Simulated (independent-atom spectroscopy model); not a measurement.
# Microprobe k-ratios of MgSnO₃

Material: MgSnO₃, density 5.608 g/cm³ (from a DFT-relaxed cell). Simulated microprobe data: single-scattering Monte Carlo (8000 tracks, Dirac elastic cross sections, Joy-Luo stopping), k-ratios against notional pure-element standards, absorption on the way out, no fluorescence or Coster-Kronig feeding. H to Be give no line. Absorption of lines under 1 keV comes from tables that are poor there, so their k-ratios are uncertain by tens of per cent; lines near an edge of the matrix are ill-defined too.

Input settings:

```yaml
task: "epma"
elements: ["Mg", "Sn", "O"]
counts: [1, 1, 3]
density: 5.608   # g/cm^3
beam_energy: 15.0   # keV
take_off_angle: 40   # deg
```

Beam 15 keV at normal incidence, take-off angle 40°.

```csv
line,mass share (%),k-ratio,k / mass fraction,escaping fraction,mean depth (nm)
Mg Kα,12.7,0.0713,0.56,0.42,320
Sn Lα,62.1,0.545,0.88,0.92,280
O Kα,25.1,0.153,0.61,0.33,340
```

Run: 0.53 s of CPU time on 1 thread of Intel(R) Xeon(R) Processor @ 2.60GHz (shared host), peak memory 0.87 GiB. The time includes the standards where they had not yet been cached.
